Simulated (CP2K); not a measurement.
The system is SiNi.

```
Ni Si
1.0
     2.94277    0.00000    0.00000
     0.00000    3.28033    0.00000
     0.00000    0.00000    4.67745
Ni Si
2 2
Direct
  0.50000 0.50000 0.34250
  0.00000 0.00000 0.65750
  0.50000 0.50000 0.84314
  0.00000 0.00000 0.15686
```

The cell is a database's computed one.

Base run:

- Program: CP2K 2026.2
- Functional: LDA
- Potentials or basis: GTH_POTENTIALS Ni GTH-PBE-q18; POTENTIAL_UZH Si GTH-PBE-q4; TZVP-MOLOPT-SR-GTH, TZVP-MOLOPT-PBE-GTH basis
- Density cutoff: 13606 eV
- k mesh: 9 × 8 × 6
- Occupations: fermi-dirac, width 0.05 eV
- Spin: collinear spin, ferromagnetic start
- Starting moments: [1.0, 1.0, 0.0, 0.0] μB

Its results: pressure -2.1 GPa; largest force 0.339 eV/Å.

Question: After a change of settings the same cell gave: pressure 5.3 GPa; largest force 0.177 eV/Å. Which change was it?
A. functional from LDA to r2SCAN
B. functional from LDA to vdW-DF2
C. functional from LDA to rev-vdW-DF2
D. functional from LDA to PBE

Answer: C.

Caveats: the potentials were made for another functional, which shifts forces and pressure; the basis of atomic orbitals isn't converged, which shifts pressures, moduli and gaps.

Time and hardware: 7 timed runs behind this (inputs of 4 atoms) took 90 s to 3.2 min of wall time each (median 1.8 min), on 2 MPI ranks of Arm Neoverse V2. For example: LDA band structure, 90 s; rev-vdW-DF2 band structure, 97 s; vdW-DF2 band structure, 1.9 min; r2SCAN band structure, 3.2 min. This isn't a like-for-like benchmark. The hosts were shared, so the times are rough.
